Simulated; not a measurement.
**Ga3Pt2: course of a relaxation**

These are results of DFT r2SCAN, scalar-relativistic, plane waves, PAW, not measurements. Run with 500 eV cutoff, 12×12×8 k-mesh, Gaussian smearing of 0.10 eV, no spin polarisation.

What was changed: biaxial strain in the a-b plane, c and atoms relaxed: -1.5 %.

Spin–orbit coupling is left out, which can shift energies with elements as heavy as these.

Command:

```bash
dft run input.yaml --threads 1 --pin off --max-ram 2560MiB --backend cpu --events-out ev --progress --plain --runs-dir out
```

Input:

```yaml
crystal:
  lattice:
    - [4.1744766739, 0.0, 0.0]
    - [-2.087238337, 3.6152028471, 0.0]
    - [0.0, 0.0, 5.3074351813]
  atoms:
    - { symbol: Ga, position: [0.0, 0.0, 0.0] }
    - { symbol: Ga, position: [0.3333333333, 0.6666666667, 0.6434900404] }
    - { symbol: Ga, position: [0.6666666667, 0.3333333333, 0.3565099596] }
    - { symbol: Pt, position: [0.3333333333, 0.6666666667, 0.1669197516] }
    - { symbol: Pt, position: [0.6666666667, 0.3333333333, 0.8330802484] }
basis:
  ecutwfc: 500
kpoints:
  mp_grid: { grid: [12, 12, 8] }
hamiltonian:
  xc: r2scan
scf:
  occupations: { method: gaussian, width: 0.1 }
output:
  forces: true
  stress: true
  eigenvalues: true
relax:
  adjacent_minimum: "off"
  f_tol: 0.008
  max_steps: 40
  cell: { stress_tol: 0.015, fix: [a, b, gamma] }
```

F is the free energy. Steps run on the plane waves of an earlier cell, but the last one, and at times one on the way, on a freshly chosen basis, so a repeated geometry can differ a little in energy. The held parts of the cell keep their stress, so P needn't end at zero.

Steps:

```tsv
step	F − F(1) (eV)	largest force component (eV/Å)	V (Å³/atom)	P (GPa)
1	0.0000	0.235	16.020	3.35
2	-0.0094	0.015	16.177	1.72
3	-0.0095	0.002	16.170	1.80
4	-0.0099	0.002	16.170	1.80
```

Relaxed structure:

```cif
data_structure
_symmetry_space_group_name_H-M 'P 1'
_symmetry_Int_Tables_number 1
_cell_length_a 4.1745
_cell_length_b 4.1745
_cell_length_c 5.3573
_cell_angle_alpha 90.000
_cell_angle_beta 90.000
_cell_angle_gamma 120.000
_cell_volume 80.85
loop_
_atom_site_label
_atom_site_type_symbol
_atom_site_fract_x
_atom_site_fract_y
_atom_site_fract_z
_atom_site_occupancy
Ga1 Ga 0.00000 0.00000 0.00000 1
Ga2 Ga 0.33333 0.66667 0.64136 1
Ga3 Ga 0.66667 0.33333 0.35864 1
Pt1 Pt 0.33333 0.66667 0.17102 1
Pt2 Pt 0.66667 0.33333 0.82898 1
```

The structure is trigonal, space group P-3m1 (No. 164). Conventional cell: a = 4.174 Å, b = 4.174 Å, c = 5.357 Å, α = 90.00°, β = 90.00°, γ = 120.00°. Ga (site symmetry -3m) is surrounded by 6 Pt at 2.58 Å. Ga (site symmetry 3m) is surrounded by 5 Pt at 2.52 to 2.84 Å and 3 Ga at 2.85 Å. Around Pt (site symmetry 3m) lie 8 Ga at 2.52 to 2.84 Å.

The run converged. Time: 4.4 min on 1 thread of Arm Neoverse V1, on a shared host, peak memory 0.85 GiB.